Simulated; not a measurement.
CaPd: strain energy, fitted

CaPd, Pm-3m, a = 3.538 Å. The structure is a Materials Project entry; whether it is the stable form wasn't checked. The program: PBE, PAW, 420 eV, Γ-centred 12×12×12 mesh on 2 atoms, Gaussian smearing 0.10 eV; no spin polarisation. Series: uniaxial strain along a, with b, c and atoms relaxed; x is the strain in per cent. y is the free energy over the unstrained cell, V0 = 22.137 Å³/atom.

```tsv
x (%)	y (meV/atom)
-4.5	7.74
-3.0	?
-1.5	0.87
0.0	0.00
1.5	0.92
3.0	3.76
4.5	8.25
```

Problem. Fit y = c2 x² + c3 x³ to the other rows, turn c2 into a modulus, and predict the missing energy.

Solution. Least squares on the rows shown. y = 0.3961 x² + 0.002990 x³. In eV per unit strain² c2 is 3.961; this is Young's modulus along the axis (E = ½ Y V0 ε²): 2 × 3.961 × 160.2 / (22.137) = 57 GPa. With a term in x⁴ added, the coefficient of x² becomes 0.4152, 5 % more, which shows how far this figure hangs on the form. At x = -3.0 the fit asked for gives 3.48 meV/atom. The run gave 3.62 meV/atom, so the fit is 0.14 meV/atom too low, a small miss on the scale of the series.

Wall-clock times with 2 atoms in the input, where recorded: PBE single point, 3.4 s; PBE cell relaxation (6 runs), 57 to 69 s each. They ran on one thread (processor not recorded). The times give a sense of scale, and aren't a controlled comparison. The program was a development build.
